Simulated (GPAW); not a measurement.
Runs of GPAW 26.7.0 on Sc. It takes space group P6_3/mmc (No. 194, hexagonal). The conventional cell has a = 3.309 Å, b = 3.309 Å, c = 5.273 Å, α = 90.00°, β = 90.00°, γ = 120.00°. Sc (site symmetry -6m2) is surrounded by 12 Sc at 3.26 to 3.31 Å. 

| task | level | potentials or basis | U | cell | band path | band points | optimizer | fmax | max steps | gap on the mesh (eV) | pressure (GPa) | relaxed volume (Å³/atom) |
| --- | --- | --- | --- | --- | --- | --- | --- | --- | --- | --- | --- | --- |
| band structure | SOGGA | PAW data sets generated in the run's folder for this functional, pw | - | as given | GMKGALHA,LM,KH | 80 | - | - | - | - | (a) | - |
| relaxation of cell and atoms | PBE+D4 | GPAW PAW data sets (gpaw-data 1.2.1), pw | - | relaxed | - | - | BFGS | 0.02 eV/Å | 40 | none | -0.1 | 23.81 |
| band structure | LDA | PAW data sets generated in the run's folder for this functional, pw | - | as given | GMKGALHA,LM,KH | 100 | - | - | - | - | -5.4 | - |
| relaxation of cell and atoms | r4SCAN | GPAW PAW data sets (gpaw-data 1.2.1), pw | - | relaxed | - | - | LBFGS | 0.05 eV/Å | 100 | none | 0.1 | 24.69 |
| band structure | PBE+U | GPAW PAW data sets (gpaw-data 1.2.1), pw | Sc d U = 4.5 eV | as given | GMKGALHA,LM,KH | 60 | - | - | - | - | (b) | - |
| band structure | rSCAN | GPAW PAW data sets (gpaw-data 1.2.1), pw | - | as given | GMKGALHA,LM,KH | 80 | - | - | - | - | -0.4 | - |
| band structure | M06-L | GPAW PAW data sets (gpaw-data 1.2.1), pw | - | as given | GMKGALHA,LM,KH | 60 | - | - | - | - | -1.2 | - |

Alike in all rows: no spin polarisation; k mesh 7 × 7 × 4; cutoff (eV) 600; smearing fermi-dirac 0.05 eV.

Problem. Estimate the missing entries.

Solution. (a) -3.1; (b) 6.4.

Caveats: the PAW data sets were made with another functional, which shifts forces and pressure a little (some runs); the real-space grid changes only in steps as the cell moves (some runs); pairwise dispersion overbinds metals, which lowers pressure and volume (some runs); U without spin polarisation on a metal has little footing (some runs); the U is typed as a test and isn't derived for this compound (some runs).

A gap of «none» marks a metal or a gap under the smearing width.

Wall-clock times with 2 atoms in the input: PBE+U band structure, 45 s; SOGGA band structure, 56 s; LDA band structure, 63 s; PBE+D4 cell relaxation, 95 s; rSCAN band structure, 2.5 min; M06-L band structure, 5 min; r4SCAN cell relaxation, 9.7 min. They ran on one thread of Arm Neoverse V1. Each time covers all that its run computed. The hosts were shared, so the times are rough.
